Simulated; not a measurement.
MgBr2 (started from an entry of an open crystallographic database) (r2SCAN+rVV10 geometry), in the program:

```cif
data_structure
_symmetry_space_group_name_H-M 'P-3m1'
_symmetry_Int_Tables_number 164
_cell_length_a 3.8272
_cell_length_b 3.8272
_cell_length_c 6.2705
_cell_angle_alpha 90.000
_cell_angle_beta 90.000
_cell_angle_gamma 120.000
_cell_volume 79.54
loop_
_atom_site_label
_atom_site_type_symbol
_atom_site_symmetry_multiplicity
_atom_site_Wyckoff_symbol
_atom_site_fract_x
_atom_site_fract_y
_atom_site_fract_z
_atom_site_occupancy
Mg1 Mg 1 a 0.00000 0.00000 0.00000 1
Br1 Br 2 d 0.33333 0.66667 0.23920 1
```

G0W0@r2SCAN with 436 empty bands, a screening cutoff of 180 eV and a 6×6×4 mesh (PAW, contour deformation) gives 6.995 eV over the mesh points, from an r2SCAN gap of 5.204 eV; it sums over 448 bands with 427 plane waves in the screening and a wave cutoff of 500 eV. No extrapolation in bands, cutoff or mesh was made for G0W0. The values are computed, spin-unpolarised, and not measurements.

Task: Estimate the gap with mesh 12×12×4, empty bands 129, screening cutoff 80 eV.

Result: 6.757 eV (-0.238 eV), from a Kohn-Sham gap of 5.204 eV.

Task: Estimate the gap with starting point PBE0.

Result: 7.366 eV (+0.371 eV), from a Kohn-Sham gap of 6.288 eV.

Task: Estimate the gap with starting point PBE.

Result: 6.599 eV (-0.396 eV), from a Kohn-Sham gap of 4.364 eV.

Spin-orbit coupling is left out.

Timing: 4 timed runs behind this (inputs of 3 atoms) needed 30 s to 2.3 min of wall time each, on one NVIDIA H100 GPU, with 2 threads of AMD EPYC 7R13 (Zen 3). The hosts were shared, so the times are rough. The program was a development build.
